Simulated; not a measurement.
MgTe (Fm-3m) from a database of computed structures at its r2SCAN geometry, run in a PAW code at 2 levels of theory. No magnetic order and no zero-point or thermal motion.

The HSE06+SOC input:
```yaml
crystal:
  lattice:
    - [0.0, 2.9754143515, 2.9754143515]
    - [2.9754143515, 0.0, 2.9754143515]
    - [2.9754143515, 2.9754143515, 0.0]
  atoms:
    - { symbol: Mg, position: [0.0, 0.0, 0.0] }
    - { symbol: Te, position: [0.5, 0.5, 0.5] }
kpoints:
  mp_grid: { grid: [4, 4, 4] }
  band_path:
    path:
      - [0.0, 0.0, 0.0]
      - [0.5, 0.0, 0.5]
      - [0.625, 0.25, 0.625]
      - [0.375, 0.375, 0.75]
      - [0.5, 0.5, 0.5]
      - [0.5, 0.25, 0.75]
      - [-0.070312, 0.0, 0.070313]
      - [0.0, 0.5, 0.5]
    npoints: 1
hamiltonian:
  xc: hse06
scf:
  occupations: { method: fermi_dirac, width: 0.02 }
  n_extra_bands: 8
magnetization:
  noncollinear: true
  spin_orbit: true
output:
  eigenvalues: true
```

Main results, then, where recorded, the levels near the gap in eV from the Fermi energy (columns number the bands from 0), one row a point of the path (Γ, X, U, K, L, W, K–Γ (0.81), X):
```
Crystal: 2 atoms, lattice volume = 52.683 Å³
Symmetry: 48 space group operations + 48 with time reversal
Magnetic group: BNS 225.117 (UNI 1619)
```
```
Basis set: ecut = 420 eV, 965 PW (Γ)
k-points: 8 of 64
SCF 1 stopped early in 7 iterations: F = -8908.042549 eV  dr2 = 1.87e-7
Exchange kernel: α = 0.2500, screened, ω = 0.2079 Å⁻¹, Wigner–Seitz truncation, v(0) = 1033.1466 eV·Å³, q-mesh 4×4×4
SCF 2 stopped early in 5 iterations: F = -8908.169314 eV  dr2 = 3.28e-6
hybrid outer 1: dexx = +3.391e-3 eV, tail = 7.12e-5 eV
SCF 3 converged in 3 iterations: F = -8908.169358 eV  dr2 = 3.14e-8
hybrid outer 2: dexx = +5.034e-7 eV, tail = 9.34e-8 eV, Δε = 4.21e-3 eV
Free energy (F): -8908.169358 eV
Fermi energy:    7.900209 eV
```
```tsv
band_18	band_19	band_20	band_21	band_22	band_23	band_24	band_25	band_26	band_27	band_28	band_29	band_30	band_31
-13.171	-13.171	-1.351	-1.351	-0.378	-0.378	-0.378	-0.378	2.371	2.371	6.147	6.147	6.147	6.147
-11.487	-11.487	-5.189	-5.189	-2.886	-2.886	-2.440	-2.440	0.386	0.386	3.079	3.079	10.256	10.256
-11.491	-11.491	-4.758	-4.758	-4.271	-4.271	-2.241	-2.241	1.729	1.729	5.333	5.333	7.427	7.427
-11.491	-11.491	-4.758	-4.758	-4.271	-4.271	-2.241	-2.241	1.729	1.729	5.333	5.333	7.427	7.427
-11.877	-11.877	-5.991	-5.991	-1.556	-1.556	-0.953	-0.953	3.256	3.256	4.561	4.561	4.570	4.570
-11.444	-11.444	-4.453	-4.453	-4.026	-4.026	-3.521	-3.521	3.307	3.307	5.507	5.507	6.526	6.526
-13.047	-13.047	-1.908	-1.908	-0.999	-0.999	-0.488	-0.488	3.218	3.218	5.828	5.828	6.322	6.322
-11.487	-11.487	-5.189	-5.189	-2.886	-2.886	-2.440	-2.440	0.386	0.386	3.079	3.079	10.256	10.256
```

The HSE06+SOC gap is indirect, 0.76 eV (Γ to X), below the direct gap of 2.75 eV at Γ.

Task: In the first input these blocks are replaced (the band path and keys that only write files left aside):
```yaml
kpoints:
  mp_grid: { grid: [6, 6, 6] }
hamiltonian:
  xc: pbe0
scf:
  occupations: { method: fixed }
  n_extra_bands: 4
output:
  forces: true
  stress: true
  eigenvalues: true
```
(magnetization left out)
What comes out?

Result:
```
Basis set: ecut = 420 eV, 965 PW (Γ)
k-points: 16 of 216
SCF 1 stopped early in 3 iterations: F = -8905.385029 eV  dr2 = 1.90e-5
SCF 2 stopped early in 5 iterations: F = -8909.653321 eV  dr2 = 4.61e-6
hybrid outer 1: dexx = +6.020e-3 eV, tail = 8.87e-5 eV
SCF 3 converged in 3 iterations: F = -8909.653396 eV  dr2 = 4.58e-9
hybrid outer 2: dexx = +2.284e-7 eV, tail = 3.20e-8 eV, Δε = 7.60e-3 eV
Free energy (F): -8909.653396 eV
Fermi energy:    6.867822 eV
--- Stress (GPa, compression-positive) ---
       -0.466972       0.000000       0.000000
        0.000000      -0.466972       0.000000
        0.000000       0.000000      -0.466972
  P = ⅓ Tr σ = -0.4670 GPa (-4.670 kbar)
```
```tsv
band_9	band_10	band_11	band_12	band_13	band_14	band_15
-12.602	0.000	0.000	0.000	3.674	7.537	7.537
-10.917	-4.552	-2.002	-2.002	1.721	4.424	11.981
-10.920	-4.053	-3.712	-1.590	3.084	6.726	8.865
-10.920	-4.053	-3.712	-1.590	3.084	6.726	8.865
-11.308	-5.380	-0.562	-0.562	4.583	5.948	5.948
-10.872	-3.584	-3.584	-2.953	4.720	6.912	7.983
-12.479	-1.023	-0.292	0.008	4.532	7.203	7.703
-10.917	-4.552	-2.002	-2.002	1.721	4.424	11.981
```
With PBE0 the valence top lies at K–Γ (0.81 of the way from K) and the conduction bottom at X, 1.71 eV higher; the smallest vertical gap, at Γ, is 3.67 eV. The mean stress, -0.5 GPa, is small, and the program warns that its thresholds are loose for a hybrid's stress.

The hybrids run on coarser meshes, which limits their stresses and small splittings of levels.

Totals of different functionals, or with and without spin-orbit coupling, can't be compared.

Only the levels marked +SOC include spin-orbit coupling.

The meshes of the hybrids are coarse, so their gaps aren't converged to the digits shown.

Run times: 5 timed runs behind this (inputs of 2 atoms) needed 2.5 s to 2.9 min of wall time each (median 8.7 s), on 2 threads of Arm Neoverse N1. Of these: PBE band structure, 2.5 s; PBE relaxation, 3.1 s; r2SCAN relaxation, 8.7 s; PBE0 single point, 1.8 min. Launch command: `dft run input.yaml --threads 2 --pin off --max-ram 2211MiB --backend cpu --events-out ev --progress --plain --runs-dir out`. This isn't a like-for-like benchmark. The hosts were shared, so the times are rough. The program was a development build.
